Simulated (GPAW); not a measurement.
Crystal: Al2Cu.

```
Cu Al
1.0
    -2.03034    2.03034    2.85109
     2.03034   -2.03034    2.85109
     2.03034    2.03034   -2.85109
Cu Al
1 2
Direct
  0.50000 0.50000 0.00000
  0.25000 0.75000 0.50000
  0.75000 0.25000 0.50000
```

The cell comes from a database or a generator and needn't be the stable form of this composition.

- Program: GPAW 26.7.0
- Task: relaxation of cell and atoms
- Functional: PBEsol
- Dispersion: D3
- Potentials or basis: PAW data sets generated in the run's folder for this functional
- Cutoff: 600 eV
- Basis: pw
- k mesh: 8 × 8 × 8
- Occupations: fermi-dirac, width 0.05 eV
- Spin: no spin polarisation

At the start: pressure -2.5 GPa; volume 15.67 Å³/atom.

How do energy, volume and symmetry change on relaxing?

Over 5 steps the energy falls by 3.2 meV/atom and the volume is 15.30 Å³/atom (-2.4 %); space group Fm-3m (No. 225, to 0.05 Å).

The path:
```
step  energy change (eV)  largest force (eV/Å)  pressure (GPa)  volume (Å³)
   1              0.0000                0.0000           -2.51        47.01
   2             -0.0025                0.0000           -2.17        46.85
   3             -0.0094                0.0000            0.12        45.83
   4             -0.0094                0.0000            0.04        45.87
   5             -0.0095                0.0000           -0.06        45.91
```

Final structure:
```cif
data_structure
_symmetry_space_group_name_H-M 'P 1'
_symmetry_Int_Tables_number 1
_cell_length_a 4.0169
_cell_length_b 4.0169
_cell_length_c 4.0169
_cell_angle_alpha 119.892
_cell_angle_beta 119.892
_cell_angle_gamma 90.186
_cell_volume 45.91
loop_
_atom_site_label
_atom_site_type_symbol
_atom_site_fract_x
_atom_site_fract_y
_atom_site_fract_z
_atom_site_occupancy
Cu1 Cu 0.50000 0.50000 0.00000 1
Al1 Al 0.25000 0.75000 0.50000 1
Al2 Al 0.75000 0.25000 0.50000 1
```

Caveat: with this Cu data set, volumes or pressures lay over 1.5 % or 2 GPa off other programs in two to four cells of ten; the real-space grid changes only in steps as the cell moves; pairwise dispersion overbinds metals, which lowers pressure and volume.

Run time: the PBEsol+D3 cell relaxation behind this (3 atoms in its input) needed 3 min of wall time on one thread of Arm Neoverse V1. The host was shared with other jobs, which can slow a run.
